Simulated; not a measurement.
(101) slab cut from the bulk of SiO2, 15 Å of vacuum:

```
CELL_PARAMETERS angstrom
5.02674 0.00000 0.00000
-2.51337 4.46415 0.00000
0.00000 0.00000 24.34727
ATOMIC_POSITIONS crystal
Si 0.31698 0.63396 0.30804
O 0.45244 0.40488 0.31367
O 0.57362 0.96321 0.32937
O 0.01077 0.52154 0.34507
Si 0.64623 0.29246 0.35070
O 0.54809 0.28019 0.41469
Si 0.63396 0.26793 0.47867
O 0.76942 0.03884 0.48430
O 0.89060 0.59718 0.50000
O 0.32775 0.15551 0.51570
Si 0.96321 0.92642 0.52133
O 0.86507 0.91416 0.58531
Si 0.95095 0.90189 0.64930
O 0.08640 0.67281 0.65493
O 0.20758 0.23114 0.67063
O 0.64474 0.78947 0.68633
Si 0.28019 0.56039 0.69196
```

Theory: DFT PBE, scalar-relativistic, plane waves, PAW. Cutoff 420 eV; k points 6×6×1 on the computed 17-atom cell (Γ-centred); Gaussian smearing, width 0.05 eV; no spin polarisation. The cell repeats along c with a dipole correction in the vacuum.

This base run converges in 15 iterations with a largest force of 0.738 eV/Å and a work function of 4.81 eV on the top face.

One setting at a time is then changed, some of them on purpose to poor values; changes count from the base run, energies are extrapolated to zero smearing, atoms stay where they are, and risky runs are capped at 50 to 100 iterations. The slab isn't stoichiometric (Si6O11).

Task: What does each change do? occupations fixed; vacuum of 5 Å.

Result:
```csv
change,outcome,SCF iterations,ΔE (meV/atom),Δφ top (eV),largest force (eV/Å),largest change of a force (eV/Å)
occupations fixed,converged with warnings,25,+6.3,-0.14,0.861,0.146
vacuum of 5 Å,converged with warnings,11,-19.0,,1.129,0.402
```

Spin polarisation was left out, and a magnetic state may lie lower. In some of the runs (vacuum 5) charge leaks into the vacuum, so their work functions can be off.

The reference crystal is a form of SiO2, which isn't its usual structure.

Cost: 3 runs of about 8.5 core-minutes in all, on Arm Neoverse V1 (shared hosts).